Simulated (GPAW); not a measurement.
A calculation with GPAW 26.7.0 of CdI2 (cli, Cartesian positions):

CdI2.xyz

```xyz
3
Lattice="4.2440000000 0.0000000000 0.0000000000 -2.1220000000 3.6754118137 0.0000000000 0.0000000000 0.0000000000 6.8590000000" Properties=species:S:1:pos:R:3 pbc="T T T"
I      2.1220000002      1.2251372711      5.1497372000
I     -0.0000000002      2.4502745426      1.7092628000
Cd     0.0000000000      0.0000000000      0.0000000000
```

Potentials or basis: GPAW PAW data sets (gpaw-data 1.2.1), pw.

Command:

```sh
$ OMP_NUM_THREADS=1 gpaw run CdI2.xyz -p 'mode=PW(600),xc=PBE,kpts={size:(7,7,4),gamma:True},occupations={name:fermi-dirac,width:0.05},nbands=24,convergence={density:1e-05,energy:1e-05},maxiter=150,txt=gpaw.txt' --properties efs -w gs.gpw
```

Q: Write the same calculation in another form: ASE script, structure typed inline.

A: As run:

Contents of run.py:

```python
from ase import Atoms
from ase.dft.bandgap import bandgap
from ase.io import write
from ase.units import Bohr, GPa
from gpaw import GPAW, PW
from gpaw.elf import elf_from_dft_calculation

atoms = Atoms(['I', 'I', 'Cd'],
              cell=[[4.244, 0.0, 0.0],
                    [-2.122, 3.6754118137, 0.0],
                    [0.0, 0.0, 6.859]],
              scaled_positions=[[0.6666666667, 0.3333333333, 0.7508],
                                [0.3333333333, 0.6666666667, 0.2492],
                                [0.0, 0.0, 0.0]],
              pbc=True)

calc = GPAW(mode=PW(600),
            xc='PBE',
            kpts={'size': (7, 7, 4), 'gamma': True},
            occupations={'name': 'fermi-dirac', 'width': 0.05},
            nbands=24,
            convergence={'density': 1e-05, 'energy': 1e-05},
            maxiter=150,
            txt='gpaw.txt')
atoms.calc = calc
energy = atoms.get_potential_energy()
forces = atoms.get_forces()
stress = atoms.get_stress()
calc.write('gs.gpw')
write('result.traj', atoms)
print(f'Energy: {energy:.6f} eV')
print('Forces (eV/A):')
print(forces.round(4))
print('Stress (GPa):', (stress / GPa).round(3))
print('Fermi level:', round(calc.get_fermi_level(), 4), 'eV')
print(f'Gap: {bandgap(calc)[0]:.4f} eV, direct: {bandgap(calc, direct=True)[0]:.4f} eV')

# fields on the real-space grid
write('density.cube', atoms, data=calc.get_pseudo_density() * Bohr**3)
write('potential.cube', atoms, data=calc.get_electrostatic_potential())
write('elf.cube', atoms, data=elf_from_dft_calculation(calc).data)
```

Potentials or basis: GPAW PAW data sets (gpaw-data 1.2.1), pw.

Run with:

```sh
$ OMP_NUM_THREADS=1 python run.py
```

Both were run:

|  | cli, Cartesian positions | ASE script, structure typed inline |
| --- | --- | --- |
| Pressure | 1.8 GPa | 1.8 GPa |
| Largest force | 0.116 eV/Å | 0.116 eV/Å |
| Band gap on the k mesh | 2.42 eV, indirect (least direct gap 2.64 eV) | 2.42 eV, indirect (least direct gap 2.64 eV) |

Keys that steer only the numerical path or the files written may differ.

Caveat: spin-orbit coupling is left out, which moves the levels of the heavy elements; an odd mesh through Γ misses points on the zone boundary, where band edges often lie; this functional lacks dispersion, which binds the layers, so the pressure and a relaxed spacing across them are unreliable.

Two timed runs behind this (PBE single point; inputs of 3 atoms) took 39 s of wall time each, on one thread of Arm Neoverse V1. The hosts were shared with other jobs.
